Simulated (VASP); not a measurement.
# InAs: relaxation of cell and atoms with rev-vdW-DF2

Crystal: InAs.

```
CELL_PARAMETERS angstrom
4.31140 0.00000 0.00000
-2.15570 3.73378 0.00000
0.00000 0.00000 7.08879
ATOMIC_POSITIONS crystal
In 0.33333 0.66667 0.00059
In 0.66667 0.33333 0.50059
As 0.33333 0.66667 0.37491
As 0.66667 0.33333 0.87491
```

Measurements of this composition are mostly on another form, of space group No. 216.

```json
{
 "Program": "VASP 6.6.1",
 "Task": "relaxation of cell and atoms",
 "Functional": "rev-vdW-DF2",
 "Potentials or basis": "VASP PAW PBE potentials, release 64 (In_d, As)",
 "Cutoff": "600 eV",
 "k mesh": "7 × 7 × 4",
 "Occupations": "fermi-dirac, width 0.05 eV",
 "Spin": "no spin polarisation",
 "Further INCAR settings": "ALGO = Normal; EDIFF = 1e-07; IBRION = 2; EDIFFG = -0.02; NSW = 40; ISIF = 3"
}
```

```
Relaxed volume                         : 29.11 Å³/atom
Relaxed cell                           : a = 4.340 Å, b = 4.340 Å, c = 7.138 Å, α = 90.00°, β = 90.00°, γ = 120.00°
Space group after relaxing (to 0.05 Å) : P6_3mc (No. 186)
Energy gained by relaxing              : 1.9 meV/atom
Ionic steps                            : 3
Pressure after relaxing                : 0.0 GPa
Largest force after relaxing           : 0.005 eV/Å
Band gap on the k mesh                 : none (metal or under the smearing width)
```

Forces in eV/Å, atoms in the order of the input:
```
In   0.000  0.000  0.005
In   0.000  0.000  0.005
As   0.000  0.000 -0.005
As   0.000  0.000 -0.005
```

The path:
| step | energy change (eV) | largest force (eV/Å) | pressure (GPa) | volume (Å³) |
| --- | --- | --- | --- | --- |
| 1 | 0.0000 | 0.0158 | 1.08 | 114.11 |
| 2 | -0.0067 | 0.0005 | -0.37 | 117.33 |
| 3 | -0.0078 | 0.0047 | 0.00 | 116.45 |

Final structure:
```cif
data_structure
_symmetry_space_group_name_H-M 'P 1'
_symmetry_Int_Tables_number 1
_cell_length_a 4.3404
_cell_length_b 4.3404
_cell_length_c 7.1377
_cell_angle_alpha 90.000
_cell_angle_beta 90.000
_cell_angle_gamma 120.000
_cell_volume 116.45
loop_
_atom_site_label
_atom_site_type_symbol
_atom_site_fract_x
_atom_site_fract_y
_atom_site_fract_z
_atom_site_occupancy
In1 In 0.33333 0.66667 0.00067 1
In2 In 0.66667 0.33333 0.50067 1
As1 As 0.33333 0.66667 0.37483 1
As2 As 0.66667 0.33333 0.87483 1
```

Levels at points of the mesh, in eV from the Fermi level:
```
           k point  band 16  band 17  band 18  band 19  band 20  band 21
(0.00, 0.00, 0.00)    -0.61    -0.13    -0.02    -0.02     0.52     3.65
(0.00, 0.00, 0.50)    -0.57    -0.57    -0.57     1.04     1.04     4.28
```

Wall time 7 min on 1 thread of Intel(R) Xeon(R) Platinum 8488C (Sapphire Rapids) (shared host), peak memory 0.68 GiB.

Caveat: the PAW data sets were made with another functional, which shifts forces and pressure a little; this crystal is a semiconductor, whose small gap the functional closes, so the metal is an error of the method.
